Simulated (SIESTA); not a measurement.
**SrB6 under changes of volume**

One of the cells (10.509 Å³/atom); the others are scaled copies at fixed shape and fractional positions:

```
CELL_PARAMETERS angstrom
4.19000 0.00000 0.00000
0.00000 4.19000 0.00000
0.00000 0.00000 4.19000
ATOMIC_POSITIONS crystal
Sr 0.00000 0.00000 0.00000
B 0.50000 0.79300 0.50000
B 0.50000 0.20700 0.50000
B 0.79300 0.50000 0.50000
B 0.20700 0.50000 0.50000
B 0.50000 0.50000 0.79300
B 0.50000 0.50000 0.20700
```

* Program: SIESTA 5.4.2
* Functional: LDA
* Potentials or basis: PseudoDojo 0.4 standard (LDA files)
* Basis: DZP (energy shift 0.003 Ry; two zetas on semicore shells; d shell added on Sr)
* Grid cutoff: 500 Ry
* Energy shift: 0.003 Ry
* k mesh: 4 × 4 × 4
* Occupations: fermi-dirac, width 0.05 eV
* Spin: no spin polarisation

| volume (Å³/atom) | energy over the lowest point (meV/atom) | pressure (GPa) | gap on the mesh (eV) | largest force (eV/Å) |
| --- | --- | --- | --- | --- |
| 9.878 | 21.19 | 11.1 | 0.04 | 1.887 |
| 10.088 | 9.26 | 7.1 | 0.01 | 1.666 |
| 10.298 | ? | ? | ? | ? |
| 10.509 | 0.00 | 0.1 | 0.05 | 1.263 |
| 10.719 | 1.91 | -3.0 | 0.07 | 1.084 |
| 10.929 | 7.72 | -5.9 | 0.10 | 0.914 |
| 11.139 | 17.12 | -8.5 | 0.13 | 0.758 |

Task: What does the run at 10.298 Å³/atom give?

Result: Energy over the lowest point 2.32 meV/atom; pressure 3.5 GPa; gap on the mesh 0.02 eV; largest force 1.457 eV/Å.

Worked out: A Birch-Murnaghan fit of order 3 (a polynomial in V^(-2/3)) to the other rows has its minimum at 10.52 Å³/atom with B0 = V·E''(V) = 161 GPa and B' = 3.1 at fixed shape and positions, which overstates the stiffness. It gives 2.33 meV/atom at 10.298 Å³/atom, against the run's 2.32, and -dE/dV = 3.5 GPa, against 3.5.

Energies are extrapolated to zero smearing.

Caveats: the basis of atomic orbitals isn't converged, which shifts pressures, moduli and gaps; forces of over 1 eV/Å show positions far from the minimum, so gaps and moduli don't describe the material at rest (some runs).

A mesh can miss the band edges. Spin-orbit coupling on Sr is left out.

Run times: 7 timed runs behind this (LDA single point; inputs of 7 atoms) needed 2.6 to 3.2 min of wall time each (median 3 min), on one thread of Arm Neoverse V1. Launch command of the longest: `siesta < SrB6.fdf > SrB6.out 2>&1`. The hosts were shared with other jobs.
